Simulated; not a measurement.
ZnSe: from supercell energies to defect levels (Fe on the Zn site)

Computed with DFT PBE, scalar-relativistic, plane waves, PAW. Settings: 420 eV cutoff, 2×2×2 k-mesh, shifted by half a step, Gaussian smearing of 0.01 eV, collinear spin.

Host crystal, relaxed:

```xyz
2
Lattice="0.0000 2.8659 2.8659 2.8659 0.0000 2.8659 2.8659 2.8659 0.0000" Properties=species:S:1:pos:R:3 pbc="T T T"
Zn    0.0000    0.0000    0.0000
Se    4.2988    4.2988    4.2988
```

The Fe on the Zn site was set at (0.000, 0.000, 0.000) of the host cell, in a supercell of 32 sites (753 Å³), relaxed at fixed cell in each charge q, from a start with the atoms near it displaced at random. The host's Kohn–Sham gap is 1.15 eV and its static dielectric constant 10.8 (mean). For each charge: the supercell's free energy over the neutral one with q electrons exchanged at the valence band top, F(q) − F(0) + qE_v; the image-charge term; and the term that aligns the potential far from the defect with the host's.

```json
{"q": "+1", "F(q) − F(0) + qE_v (eV)": "-0.611", "image charge (eV)": "0.212", "alignment (eV)": "0.052"}
{"q": "0", "F(q) − F(0) + qE_v (eV)": "0.000", "image charge (eV)": "0.000", "alignment (eV)": "0.000"}
{"q": "-1", "F(q) − F(0) + qE_v (eV)": "1.507", "image charge (eV)": "0.212", "alignment (eV)": "-0.049"}
```

Q: Add the terms and find the levels between neighbouring charges, ε(q/q′) = [A(q′) − A(q)]/(q − q′), with and without the two corrections.

A: A(q): -0.347 eV for +1, 0.000 eV for 0, 1.670 eV for -1.
```json
{"level": "(+1/0)", "corrected (eV over E_v)": "0.35", "uncorrected (eV)": "0.61"}
{"level": "(0/-1)", "corrected (eV over E_v)": "1.67", "uncorrected (eV)": "1.51"}
```

As a check, a point charge in a simple cubic cell of this volume has q²αe²/(2εL) = 0.208 q² eV (e² = 14.40 eV Å, α = 2.837, L = 9.10 Å); the shape of the real cell can change it somewhat. The term grows as q², so it pushes donor levels down and acceptor levels up. The program doubts the alignment for q = +1, -1, so levels beside it are uncertain by about that term.

Q: Which of these charges is lowest with the Fermi level at the valence band top, at mid-gap and at the conduction band bottom?

A: The line A(q) + qE_F that lies lowest gives the charge: +1 at E_F = 0.00 eV, 0 at E_F = 0.58 eV, 0 at E_F = 1.15 eV. (0/-1) falls outside this Kohn–Sham gap, so the change of charge isn't reached within it; the real gap is usually wider and may hold a localised level, while a level that comes from a carrier in the host's bands only marks the band edge and moves with it. In charge -1 the extra carrier may sit in the host's bands, sampled away from their edge; a term of -0.52 eV would put the level beside it at that edge (it also undoes corrections that don't apply to a spread carrier) and isn't included above. Charges beyond those computed could lie lower near the band edges.

Q: The neutral defect forms at 1.57 eV with atoms taken from and returned to the elements. What are the formation energies at those three Fermi levels, and what share of sites would hold the defect at 1200 K with E_F at mid-gap, if the host still stood at that temperature?

A: E_f = E_f(0) + A(q) + qE_F = 1.22, 1.57, 1.57 eV. In the dilute limit the share is exp(−E_f/k_BT) = exp(−1.568/0.1034) = 2.6×10⁻⁷, leaving out degeneracy and vibrational entropy. Both elements stand at their elemental potentials, a limit that the host or competing compounds often put out of reach. The small cell and the narrow Kohn–Sham gap leave errors of tenths of an eV or more, which change the share by orders of magnitude.

Run times: 7 of the runs behind this took 9.8 s to 11 min of wall time each (median 18 s), on 1 to 4 threads of Arm Neoverse V2 or Intel Xeon Platinum 8488C (Sapphire Rapids), where recorded. Of these: PBE single point, 12 s on 4 threads; PBE relaxation (3 runs), 5.6 to 11 min each on 4 threads. Launch command of the longest: `dft run input.yaml --threads 4 --pin off --max-ram 10240MiB --backend cpu --events-out ev --progress --plain --runs-dir out`. The times give a sense of scale, and aren't a controlled comparison. Some machines were shared, and the program was a development build.
